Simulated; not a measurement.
Geometry optimisation: input, command and trajectory.

```yaml
crystal:
  lattice:
    - [3.9922607487, 0.0, 0.0]
    - [-1.9961303744, 3.4573992268, 0.0]
    - [0.0, 0.0, 5.4428044359]
  atoms:
    - { symbol: Sb, position: [0.3333333333, 0.6666666667, 0.25] }
    - { symbol: Sb, position: [0.6666666667, 0.3333333333, 0.75] }
    - { symbol: Pd, position: [0.0, 0.0, 0.0] }
    - { symbol: Pd, position: [0.0, 0.0, 0.5] }
basis:
  ecutwfc: 420
kpoints:
  mp_grid: { grid: [12, 12, 8] }
hamiltonian:
  xc: pbesol
scf:
  occupations: { method: gaussian, width: 0.1 }
output:
  forces: true
  stress: true
  eigenvalues: true
relax:
  adjacent_minimum: "off"
  f_tol: 0.008
  max_steps: 50
  cell: { stress_tol: 0.08, p_target: 10.0 }
```

```bash
dft run input.yaml --threads 1 --pin off --max-ram 2560MiB --backend cpu --events-out ev --progress --plain --runs-dir out
```

Computed with DFT PBEsol, scalar-relativistic, plane waves, PAW.

Of 4 frames 3 are shown, positions in Å and forces in eV/Å; the SCF threshold varies from step to step. Steps run on the plane waves of an earlier cell, with a Pulay correction in the pressure. The basis is chosen afresh for the last frame, the zero of the energies, and at times for earlier ones too; energy and pressure step there, also at an unchanged geometry. The relaxation lowers the enthalpy F + PV at the target pressure, so the free energy itself can rise. The mark taken_back stands on steps that the optimiser undid.

```xyz
4
Lattice="3.9923 0.0000 0.0000 -1.9961 3.4574 0.0000 0.0000 0.0000 5.4428" Properties=species:S:1:pos:R:3:forces:R:3 pbc="T T T" step=1 free_energy_over_end_meV_per_atom=2.29 pressure_GPa=10.33
Sb    0.0000    2.3049    1.3607    0.0000    0.0000    0.0000
Sb    1.9961    1.1525    4.0821    0.0000    0.0000    0.0000
Pd    0.0000    0.0000    0.0000    0.0000    0.0000    0.0000
Pd    0.0000    0.0000    2.7214    0.0000    0.0000    0.0000
4
Lattice="3.9978 0.0000 0.0000 -1.9989 3.4622 0.0000 0.0000 0.0000 5.4534" Properties=species:S:1:pos:R:3:forces:R:3 pbc="T T T" step=2 free_energy_over_end_meV_per_atom=-3.18 pressure_GPa=9.53 taken_back
Sb    0.0000    2.3081    1.3634    0.0000    0.0000    0.0000
Sb    1.9989    1.1541    4.0901    0.0000    0.0000    0.0000
Pd    0.0000    0.0000    0.0000    0.0000    0.0000    0.0000
Pd    0.0000    0.0000    2.7267    0.0000    0.0000    0.0000
4
Lattice="3.9942 0.0000 0.0000 -1.9971 3.4591 0.0000 0.0000 0.0000 5.4480" Properties=species:S:1:pos:R:3:forces:R:3 pbc="T T T" step=4 free_energy_over_end_meV_per_atom=0.00 pressure_GPa=10.00
Sb    0.0000    2.3061    1.3620    0.0000    0.0000    0.0000
Sb    1.9971    1.1530    4.0860    0.0000    0.0000    0.0000
Pd    0.0000    0.0000    0.0000    0.0000    0.0000    0.0000
Pd    0.0000    0.0000    2.7240    0.0000    0.0000    0.0000
```

Time: 62 s on 1 thread of Arm Neoverse V1, with other jobs on the host, peak memory 0.49 GiB.